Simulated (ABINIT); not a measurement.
# TiSe2 (P-3m1) in ABINIT: further runs

Aim: see how the results for TiSe2 move with the level of theory and the settings. Levels: LDA, PBEsol. Tasks: single point.

The COD entry that gives the cell may itself be a prediction, so a difference from it is no test against experiment.

Everything below comes from runs of ABINIT 10.8.3 (patched build). Logs are shortened: lines on timing, memory, paths and dates and some standing lists are left out, and cuts for length are marked. The log counts tension as positive stress, the text compression.

### 1 The structure

It takes space group P-3m1 (No. 164, trigonal). Conventional cell: a = 3.536 Å, b = 3.536 Å, c = 6.004 Å, α = 90.00°, β = 90.00°, γ = 120.00°. Around Se (site symmetry 3m) lie 3 Ti at 2.55 Å. Around Ti (site symmetry -3m) lie 6 Se at 2.55 Å.

### 2 Single point, LDA

The input, run.abi:

```
# Pseudopotentials
pp_dirpath "./"
pseudos "Se.upf, Ti.upf"

# Structure
acell 6.6820715767 6.6820715767 11.3459156523
rprim
     1.0000000000     0.0000000000     0.0000000000
    -0.5000000000     0.8660254038     0.0000000000
     0.0000000000     0.0000000000     1.0000000000
ntypat 2
znucl 34 22
natom 3
typat 1 1 2
xcart
     1.7680000002     1.0207552758     4.4717792000
    -0.0000000002     2.0415105520     1.5322208000
     0.0000000000     0.0000000000     0.0000000000 Angstrom

# Plane-wave basis
ecut 39.0

# k points
kptopt 1
ngkpt 7 7 4
nshiftk 1
shiftk 0.0 0.0 0.0

# Exchange and correlation
ixc 7

# Bands and occupations
nband 27
occopt 3
tsmear 0.05 eV

# SCF cycle
nstep 100
tolvrs 1.0e-10

# Output
iomode 3
prtwf 0
prteig 0
prtebands 0
enunit 2
prtvol 2
prtden 1
prtvha 1
prtvclmb 1
prtpot 1
prtelf 1
```

Potentials or basis: PseudoDojo NC SR LDA v0.4.1 standard.

Started as:

```sh
abinit run.abi > log 2>&1
```

run.abo:

```text
.Version 10.8.3 of ABINIT
 Symmetries : space group P-3 m 1 (#164); Bravais hP (primitive hexag.)
================================================================================
 Values of the parameters that define the memory need of the present run
     intxc =       0    ionmov =       0      iscf =       7    lmnmax =       6
     lnmax =       6     mgfft =      64  mpssoang =       3    mqgrid =    3190
     natom =       3  nloc_mem =       1    nspden =       1   nspinor =       1
    nsppol =       1      nsym =      12    n1xccc =    2501    ntypat =       2
    occopt =       3   xclevel =       1
       mpw =        5126          nfft =      102400          nkpt =          28
================================================================================
================================================================================

--------------------------------------------------------------------------------
------------- Echo of variables that govern the present computation ------------
--------------------------------------------------------------------------------
 -outvars: echo values of preprocessed input variables --------
            acell      6.6820715767E+00  6.6820715767E+00  1.1345915652E+01 Bohr
              amu      7.89600000E+01  4.78800000E+01
             ecut      3.90000000E+01 Hartree
           enunit           2
              ixc           7
         kptrlatt        7    0    0      0    7    0      0    0    4
          kptrlen      4.53836626E+01
            natom           3
            nband          27
            ngfft          40      40      64
             nkpt          28
            nstep         100
             nsym          12
           ntypat           2
           occopt           3
        prtebands           0
           prteig           0
           prtelf           1
           prtpot           1
         prtvclmb           1
           prtvha           1
           prtvol           2
            prtwf           0
            rprim      1.0000000000E+00  0.0000000000E+00  0.0000000000E+00
                      -5.0000000000E-01  8.6602540380E-01  0.0000000000E+00
                       0.0000000000E+00  0.0000000000E+00  1.0000000000E+00
          spgroup         164
[... 590 lines left out ...]
 Eigenvalues (   eV  ) for nkpt=  28  k points:
 kpt#   1, nband= 27, wtk=  0.00510, kpt=  0.0000  0.0000  0.0000 (reduced coord)
 -51.64590  -42.15827  -42.15827  -42.15797  -42.15797  -42.14556  -42.14556  -42.14496
 -42.14496  -42.13746  -42.13701  -28.19230  -28.17878  -28.17878   -8.65880   -7.23481
  -0.02432    3.04008    3.04008    5.54026    5.77309    5.77309    5.82136    5.82136
   5.94133    8.67338    8.67338
 kpt#   2, nband= 27, wtk=  0.03061, kpt=  0.1429  0.0000  0.0000 (reduced coord)
 -51.64450  -42.15815  -42.15795  -42.15794  -42.15772  -42.14561  -42.14560  -42.14481
 -42.14479  -42.13730  -42.13681  -28.19653  -28.18825  -28.18273   -8.44331   -7.16538
   0.26846    2.57189    3.09880    4.06703    4.88902    5.35899    5.78245    6.41320
   6.51027    8.30312    8.62014
 kpt#   3, nband= 27, wtk=  0.03061, kpt=  0.2857  0.0000  0.0000 (reduced coord)
 -51.64136  -42.15823  -42.15769  -42.15748  -42.15702  -42.14575  -42.14565  -42.14507
 -42.14464  -42.13688  -42.13651  -28.23605  -28.19159  -28.17926   -7.88189   -7.01431
   1.05693    1.62360    2.18557    3.16181    4.22511    4.27770    5.57425    6.68118
   6.78667    8.59760    8.77686
 kpt#   4, nband= 27, wtk=  0.03061, kpt=  0.4286  0.0000  0.0000 (reduced coord)
 -51.63884  -42.15825  -42.15745  -42.15708  -42.15653  -42.14566  -42.14560  -42.14534
[... 108 lines left out ...]
 kpt#  26, nband= 27, wtk=  0.06122, kpt=  0.2857  0.1429  0.5000 (reduced coord)
 -51.63940  -42.15804  -42.15739  -42.15714  -42.15672  -42.14565  -42.14531  -42.14510
 -42.14499  -42.13647  -42.13641  -28.25275  -28.20493  -28.17368   -7.25169   -7.14751
   0.80420    1.04881    2.73996    2.97676    3.39224    3.78268    5.90970    6.56695
   6.95670    8.16223    8.61665
 kpt#  27, nband= 27, wtk=  0.03061, kpt=  0.4286  0.1429  0.5000 (reduced coord)
 -51.63814  -42.15815  -42.15725  -42.15686  -42.15654  -42.14570  -42.14544  -42.14505
 -42.14501  -42.13630  -42.13625  -28.26598  -28.21088  -28.17011   -7.10592   -6.89182
   0.32386    0.88329    2.58488    2.62732    3.44965    3.85880    5.71409    6.70799
   6.89510    8.24622    9.23809
 kpt#  28, nband= 27, wtk=  0.03061, kpt=  0.2857  0.2857  0.5000 (reduced coord)
 -51.63783  -42.15783  -42.15722  -42.15719  -42.15649  -42.14562  -42.14548  -42.14524
 -42.14496  -42.13628  -42.13624  -28.25305  -28.22859  -28.16929   -6.98754   -6.92848
   0.86628    0.97861    1.98587    2.35568    3.31566    3.32810    6.28336    6.46124
   6.77084    8.41608    8.98288
 Total charge density [el/Bohr^3]
)     Maximum=    2.4435E+00  at reduced coord.    0.7500    0.3750    0.7031
)Next maximum=    2.4435E+00  at reduced coord.    0.6250    0.3750    0.7031
)     Minimum=    2.3382E-03  at reduced coord.    0.0000    0.0000    0.5000
)Next minimum=    2.3657E-03  at reduced coord.    0.0250    0.0000    0.5000
   Integrated=    4.4000E+01

--- !EnergyTerms
iteration_state     : {dtset: 1, }
comment             : Components of total free energy in Hartree
kinetic             :  1.79924144129768E+02
hartree             :  8.61601981808856E+01
xc                  : -5.63435316095247E+01
Ewald energy        : -1.69144150673171E+02
psp_core            :  7.18058475865048E+00
local_psp           : -2.48196575391791E+02
non_local_psp       : -1.01413964453767E+02
internal            : -3.01833295058950E+02
'-kT*entropy'       : -3.40705022340469E-04
total_energy        : -3.01833635763972E+02
total_energy_eV     : -8.21331164480218E+03
band_energy         : -4.09240050371877E+01
...

 Cartesian components of stress tensor (hartree/bohr^3)
  sigma(1 1)=  1.94343076E-04  sigma(3 2)=  0.00000000E+00
  sigma(2 2)=  1.94343075E-04  sigma(3 1)=  0.00000000E+00
  sigma(3 3)=  1.51658536E-04  sigma(2 1)=  0.00000000E+00

-Cartesian components of stress tensor (GPa)         [Pressure= -5.2992E+00 GPa]
- sigma(1 1)=  5.71777070E+00  sigma(3 2)=  0.00000000E+00
- sigma(2 2)=  5.71777068E+00  sigma(3 1)=  0.00000000E+00
- sigma(3 3)=  4.46194819E+00  sigma(2 1)=  0.00000000E+00

== END DATASET(S) ==============================================================
================================================================================

 -outvars: echo values of variables after computation  --------
            acell      6.6820715767E+00  6.6820715767E+00  1.1345915652E+01 Bohr
           etotal     -3.0183363576E+02
            fcart     -0.0000000000E+00 -4.9632494603E-28  5.2808072344E-03
                      -0.0000000000E+00  9.9264989207E-28 -5.2808072344E-03
                      -0.0000000000E+00 -4.9632494603E-28  2.8912057933E-19
            rprim      1.0000000000E+00  0.0000000000E+00  0.0000000000E+00
                      -5.0000000000E-01  8.6602540380E-01  0.0000000000E+00
                       0.0000000000E+00  0.0000000000E+00  1.0000000000E+00
           strten      1.9434307589E-04  1.9434307529E-04  1.5165853634E-04
                       0.0000000000E+00  0.0000000000E+00  0.0000000000E+00
           xangst      1.7679999988E+00  1.0207552753E+00  4.4717791980E+00
                       1.2904819560E-17  2.0415105505E+00  1.5322207980E+00
                       0.0000000000E+00  0.0000000000E+00  0.0000000000E+00
             xred      6.6666666667E-01  3.3333333333E-01  7.4480000017E-01
                       3.3333333333E-01  6.6666666667E-01  2.5519999983E-01
                       0.0000000000E+00  0.0000000000E+00  0.0000000000E+00
 Calculation completed.
```

Wall time 2 min (1 thread of Intel Xeon 6975P-C (Granite Rapids), shared host); peak memory 0.13 GiB.

What came out:

- Free energy: -8213.3116 eV
- Pressure: -5.3 GPa
- Largest force: 0.272 eV/Å
- Band gap on the k mesh: none (metal or under the smearing width)
- Valence electrons inside the program's atomic spheres: Se 13.26; Ti 9.46

Forces on the atoms (eV/Å):
```
Se   0.000  0.000  0.272
Se   0.000  0.000 -0.272
Ti   0.000  0.000  0.000
```

Stress tensor (GPa, compression positive):
```
-5.72  0.00  0.00
 0.00 -5.72  0.00
 0.00  0.00 -4.46
```

Levels at points of the mesh, in eV from the Fermi level:
```tsv
k point	band 18	band 19	band 20	band 21	band 22	band 23	band 24	band 25	band 26	band 27
(0.00, 0.00, 0.00)	-2.29	-2.29	0.21	0.44	0.44	0.49	0.49	0.61	3.34	3.34
(0.00, 0.00, 0.50)	-2.62	-2.24	-2.24	0.27	0.27	0.42	0.42	1.19	3.67	3.67
```

### 3 Single point, PBEsol

The input, run.abi:

```
pp_dirpath "./"
pseudos "Se.upf, Ti.upf"

acell 3*1.0 Angstrom
rprim
     3.5360000000     0.0000000000     0.0000000000
    -1.7680000000     3.0622658278     0.0000000000
     0.0000000000     0.0000000000     6.0040000000
ntypat 2
znucl 34 22
natom 3
typat 1 1 2
xred
     0.6666666667     0.3333333333     0.7448000000
     0.3333333333     0.6666666667     0.2552000000
     0.0000000000     0.0000000000     0.0000000000

ecut 39.0

kptopt 1
ngkpt 7 7 4
nshiftk 1
shiftk 0.0 0.0 0.0

ixc -116133

nband 27
occopt 3
tsmear 0.05 eV

nstep 100
tolvrs 1.0e-10

iomode 3
prtwf 0
prteig 0
prtebands 0
enunit 2
prtden 1
prtvha 1
prtvclmb 1
prtpot 1
prtelf 1
```

Potentials or basis: PseudoDojo NC SR PBEsol v0.4.1 standard.

Started as:

```sh
abinit run.abi > log 2>&1
```

run.abo:

```text
.Version 10.8.3 of ABINIT
 Symmetries : space group P-3 m 1 (#164); Bravais hP (primitive hexag.)
================================================================================
 Values of the parameters that define the memory need of the present run
     intxc =       0    ionmov =       0      iscf =       7    lmnmax =       6
     lnmax =       6     mgfft =      64  mpssoang =       3    mqgrid =    3190
     natom =       3  nloc_mem =       1    nspden =       1   nspinor =       1
    nsppol =       1      nsym =      12    n1xccc =    2501    ntypat =       2
    occopt =       3   xclevel =       2
       mpw =        5126          nfft =      102400          nkpt =          28
================================================================================
================================================================================

--------------------------------------------------------------------------------
------------- Echo of variables that govern the present computation ------------
--------------------------------------------------------------------------------
 -outvars: echo values of preprocessed input variables --------
            acell      1.8897261259E+00  1.8897261259E+00  1.8897261259E+00 Bohr
              amu      7.89600000E+01  4.78800000E+01
             ecut      3.90000000E+01 Hartree
           enunit           2
              ixc     -116133
         kptrlatt        7    0    0      0    7    0      0    0    4
          kptrlen      4.53836626E+01
[... 211 lines left out ...]
xc                  : -5.65830332860679E+01
Ewald energy        : -1.69144150601064E+02
psp_core            :  7.33389466025559E+00
local_psp           : -2.44757440324513E+02
non_local_psp       : -1.04504763184803E+02
internal            : -3.01644356954782E+02
'-kT*entropy'       : -3.36344775645207E-04
total_energy        : -3.01644693299557E+02
total_energy_eV     : -8.20817025842473E+03
band_energy         : -4.07740980111350E+01
...

 Cartesian components of stress tensor (hartree/bohr^3)
  sigma(1 1)=  1.14973122E-04  sigma(3 2)=  0.00000000E+00
  sigma(2 2)=  1.14973122E-04  sigma(3 1)=  0.00000000E+00
  sigma(3 3)=  6.09368067E-05  sigma(2 1)=  0.00000000E+00

-Cartesian components of stress tensor (GPa)         [Pressure= -2.8527E+00 GPa]
- sigma(1 1)=  3.38262604E+00  sigma(3 2)=  0.00000000E+00
- sigma(2 2)=  3.38262603E+00  sigma(3 1)=  0.00000000E+00
- sigma(3 3)=  1.79282275E+00  sigma(2 1)=  0.00000000E+00

== END DATASET(S) ==============================================================
================================================================================

 -outvars: echo values of variables after computation  --------
            acell      1.8897261259E+00  1.8897261259E+00  1.8897261259E+00 Bohr
           etotal     -3.0164469330E+02
            fcart      1.0745750288E-28  4.3428432749E-28  1.7278894662E-03
                      -2.1491500576E-28 -4.9632494571E-28 -1.7278894662E-03
                       1.0745750288E-28  6.2040618213E-29 -2.1684043450E-19
            rprim      3.5360000000E+00  0.0000000000E+00  0.0000000000E+00
                      -1.7680000000E+00  3.0622658278E+00  0.0000000000E+00
                       0.0000000000E+00  0.0000000000E+00  6.0040000000E+00
           strten      1.1497312222E-04  1.1497312202E-04  6.0936806715E-05
                       0.0000000000E+00  0.0000000000E+00  0.0000000000E+00
           xangst      1.7680000000E+00  1.0207552759E+00  4.4717792000E+00
                      -6.4524097579E-17  2.0415105519E+00  1.5322208000E+00
                       0.0000000000E+00  0.0000000000E+00  0.0000000000E+00
             xred      6.6666666667E-01  3.3333333333E-01  7.4480000000E-01
                       3.3333333333E-01  6.6666666667E-01  2.5520000000E-01
                       0.0000000000E+00  0.0000000000E+00  0.0000000000E+00
 Calculation completed.
```

Wall time 2.6 min (1 thread of Arm Neoverse V2, shared host); peak memory 0.14 GiB.

What came out:

| Quantity | Value |
| --- | --- |
| Free energy | -8208.1703 eV |
| Pressure | -2.9 GPa |
| Largest force | 0.089 eV/Å |
| Band gap on the k mesh | none (metal or under the smearing width) |
| Valence electrons inside the program's atomic spheres | Se 13.24; Ti 9.45 |

Forces on the atoms (eV/Å):
```
Se   0.000  0.000  0.089
Se   0.000  0.000 -0.089
Ti   0.000  0.000  0.000
```

Levels at points of the mesh, in eV from the Fermi level:
```csv
k point,band 18,band 19,band 20,band 21,band 22,band 23,band 24,band 25,band 26,band 27
"(0.00, 0.00, 0.00)",-2.31,-2.31,0.19,0.45,0.45,0.47,0.47,0.63,3.34,3.34
"(0.00, 0.00, 0.50)",-2.63,-2.26,-2.26,0.25,0.25,0.44,0.44,1.21,3.67,3.67
```

Caveat: this functional lacks dispersion, which binds the layers, so the pressure and a relaxed spacing across them are unreliable.

(Continued in part 2 of 2.)
